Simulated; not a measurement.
input.yaml

```yaml
crystal:
  lattice:
    - [5.68, 0.0, 0.0]
    - [0.0, 5.68, 0.0]
    - [0.0, 0.0, 5.68]
  atoms:
    - { symbol: Zn, position: [0.0, 0.5, 0.5] }
    - { symbol: Zn, position: [0.0, 0.5, 0.0] }
    - { symbol: Zn, position: [0.5, 0.0, 0.5] }
    - { symbol: Zn, position: [0.0, 0.0, 0.5] }
    - { symbol: Zn, position: [0.5, 0.0, 0.0] }
    - { symbol: Zn, position: [0.5, 0.5, 0.0] }
    - { symbol: P, position: [0.25, 0.25, 0.25] }
    - { symbol: P, position: [0.25, 0.75, 0.75] }
    - { symbol: P, position: [0.75, 0.75, 0.25] }
    - { symbol: P, position: [0.75, 0.25, 0.75] }
basis:
  ecutwfc: 420
kpoints:
  mp_grid: { grid: [4, 4, 4] }
hamiltonian:
  xc: pbesol
scf:
  occupations: { method: gaussian, width: 0.1 }
output:
  forces: true
  stress: true
  eigenvalues: true
```

Command:
```bash
dft run input.yaml --threads 2 --pin off --max-ram 5120MiB --backend cpu --events-out ev --progress --plain --runs-dir out
```

The calculation used an electronic-structure code, DFT PBEsol, scalar-relativistic, plane waves, PAW.

Part of what the program printed, abridged (iterations and final results):

```
SCF iter   1: F=—  HF=-22645.487563 eV  |F-HF|=—  |Δ(HF+E_count)|=         —  Δρ=4.53e-3  dr2=3.92e-2  ethr=1.77e-3  ⟨swp⟩=10.8  Hψ=3018  notcnv=0
SCF iter   2: F=—  HF=-22645.497381 eV  |F-HF|=—  |Δ(HF+E_count)|=   9.82e-3  Δρ=6.08e-3  dr2=3.61e-2  ethr=4.26e-5  ⟨swp⟩=2.0  Hψ=1167  notcnv=0  defer=37
SCF iter   3: F=—  HF=-22645.481673 eV  |F-HF|=—  |Δ(HF+E_count)|=   1.57e-2  Δρ=2.60e-3  dr2=7.08e-3  ethr=3.93e-5  ⟨swp⟩=2.0  Hψ=1005  notcnv=0  defer=27
automatic band count: iteration 3 solves 55 bands in place of 56: the levels show a gap, and the empty bands left out lie too high to hold charge; the band table lists the bands solved (type scf.n_extra_bands for more)
SCF iter   4: F=—  HF=-22645.477927 eV  |F-HF|=—  |Δ(HF+E_count)|=   3.75e-3  Δρ=5.08e-4  dr2=2.66e-4  ethr=7.70e-6  ⟨swp⟩=2.0  Hψ=959  notcnv=0  defer=1
SCF iter   5: F=—  HF=-22645.477788 eV  |F-HF|=—  |Δ(HF+E_count)|=   1.39e-4  Δρ=4.36e-5  dr2=1.70e-6  ethr=2.89e-7  ⟨swp⟩=2.0  Hψ=922  notcnv=0
automatic band count: iteration 5 solves 54 bands in place of 55: the levels show a gap, and the empty bands left out lie too high to hold charge; the band table lists the bands solved (type scf.n_extra_bands for more)
SCF iter   6: F=—  HF=-22645.477734 eV  |F-HF|=—  |Δ(HF+E_count)|=   5.35e-5  Δρ=3.43e-6  dr2=1.35e-8  ethr=1.09e-10  ⟨swp⟩=8.4  Hψ=3109  notcnv=0
SCF iter   7: F=-22645.477734 eV  HF=-22645.477734 eV  |F-HF|=8.44e-10  |Δ(HF+E_count)|=   2.48e-9  Δρ=5.87e-7  dr2=6.47e-10  ethr=1.47e-11  ⟨swp⟩=2.1  Hψ=1847  notcnv=0
SCF 1 converged in 7 iterations: F = -22645.477734 eV  dr2 = 6.47e-10
SCF converged after 7 iterations
Free energy (F): -22645.477734 eV
Harris-Foulkes:  -22645.477734 eV  (|F-HF|=8.44e-10)
Internal energy: -22645.466350 eV  (E = F + TS)
E sigma→0 (E₀):  -22645.472042 eV
Entropy (-TS):   -0.011385 eV (-1.138 meV/atom)
Fermi energy:    7.779264 eV
--- Per-component energies (eV) ---
  E_band       = 102.782540
  E_kinetic    = 1065.779517
  E_local      = -11646.673158  (includes V_loc(G=0)·N_el)
  E_nonlocal   = 3819.341172
  E_hartree    = 4908.318041
  E_xc         = -1058.550297
  E_vxc        = -558.316834  (∫ρ·V_xc dr)
  E_paw        = -12953.897415  (= ΣΔE_a)
  E_vpaw       = -2393.981331  (= ΣTr[D̂ρ^β])
  E_aug_tail   = -0.002256  (compensation charges beyond the density's cutoff)
  E_ewald      = -6784.750468
  E_core_change = 4.968514  (= ΣΔE_core)
  E_smearing   = -0.011385  (= −TS)
--- Forces (eV/Å), atoms counted from 1 ---
  atom   1  Zn     0.00000000     0.00000000     0.00000000
  atom   2  Zn     0.00000000     0.00000000     0.00000000
  atom   3  Zn     0.00000000     0.00000000     0.00000000
  atom   4  Zn     0.00000000     0.00000000     0.00000000
  atom   5  Zn     0.00000000     0.00000000     0.00000000
  atom   6  Zn     0.00000000     0.00000000     0.00000000
  atom   7  P      0.00000000     0.00000000     0.00000000
  atom   8  P      0.00000000     0.00000000     0.00000000
  atom   9  P      0.00000000     0.00000000     0.00000000
  atom  10  P      0.00000000     0.00000000     0.00000000
--- Stress (GPa, compression-positive) ---
       -2.400490       0.000000       0.000000
        0.000000      -2.400490       0.000000
        0.000000       0.000000      -2.400490
  P = ⅓ Tr σ = -2.4005 GPa (-24.005 kbar)
--- Band table (eV; the first three rows and the last of 10) ---
  k-point 0: bands = ["-4.6453", "-2.8247", "-2.8247", "-2.8247", "-0.6158", "-0.6158", "-0.2077", "-0.2077", "-0.2077", "-0.1411", "-0.1411", "-0.1015", "0.2375", "0.2469", "0.2544", "0.2544", "0.2544", "0.4155", "0.4155", "0.4155", "0.4877", "0.4877", "0.4877", "0.5242", "0.5242", "0.5242", "0.6068", "0.6068", "0.6239", "0.6239", "0.7080", "0.7080", "0.7080", "0.8235", "1.7699", "1.7699", "4.0711", "4.0711", "4.0711", "4.2705", "5.5659", "5.5659", "5.5659", "7.0319", "7.0319", "7.9785", "7.9785", "7.9785", "8.2319", "8.7861", "8.7861", "8.7861", "11.2917", "11.2917"]
  k-point 1: bands = ["-4.4427", "-3.1876", "-2.8220", "-2.8220", "-0.5387", "-0.4422", "-0.2684", "-0.1513", "-0.1502", "-0.1502", "-0.0663", "-0.0508", "0.1520", "0.1520", "0.2576", "0.2600", "0.2709", "0.3708", "0.3847", "0.3847", "0.4034", "0.4875", "0.4875", "0.4968", "0.4968", "0.5177", "0.5531", "0.5695", "0.5806", "0.6107", "0.6303", "0.7372", "0.8629", "0.8629", "1.8737", "2.4092", "3.2098", "3.9618", "3.9618", "4.5454", "4.7113", "5.5066", "5.5066", "6.5799", "7.3157", "7.3157", "7.8631", "8.4908", "9.1411", "9.7193", "9.8775", "9.8775", "10.4937", "12.0705"]
  k-point 2: bands = ["-3.8875", "-3.8875", "-2.8193", "-2.8193", "-0.3934", "-0.3934", "-0.2044", "-0.2044", "-0.0141", "-0.0141", "-0.0004", "-0.0004", "0.1304", "0.1304", "0.1490", "0.1490", "0.3198", "0.3198", "0.3382", "0.3382", "0.4101", "0.4101", "0.4810", "0.4810", "0.4856", "0.4856", "0.5071", "0.5071", "0.5494", "0.5494", "0.6523", "0.6523", "1.0079", "1.0079", "2.2823", "2.2823", "3.5173", "3.5173", "3.7703", "3.7703", "5.3654", "5.3654", "5.7775", "5.7775", "6.6088", "6.6088", "8.8829", "8.8829", "10.5128", "10.5128", "11.1798", "11.1798", "11.8880", "11.8880"]
  k-point 9: bands = ["-3.3809", "-3.3809", "-3.3809", "-2.9924", "-0.0552", "-0.0552", "-0.0552", "0.0218", "0.0218", "0.2326", "0.2326", "0.2326", "0.2369", "0.2369", "0.2369", "0.2508", "0.2508", "0.2508", "0.2667", "0.2967", "0.2967", "0.3578", "0.3578", "0.3578", "0.3780", "0.3780", "0.3780", "0.3985", "0.3985", "0.3985", "0.6899", "0.6899", "0.6899", "0.8221", "0.8221", "0.8221", "1.0504", "3.4371", "6.3433", "6.3433", "6.3433", "6.3758", "6.3758", "7.5594", "7.5594", "7.5594", "7.7037", "7.7037", "7.7037", "10.6614", "10.6614", "10.6614", "11.2545", "11.2545"]
```

Self-consistency was reached.

It took 1.7 s on 2 threads of AMD EPYC 9R45 96-Core Processor (Zen 5), on a shared host, peak memory 0.57 GiB.

The k mesh is coarse.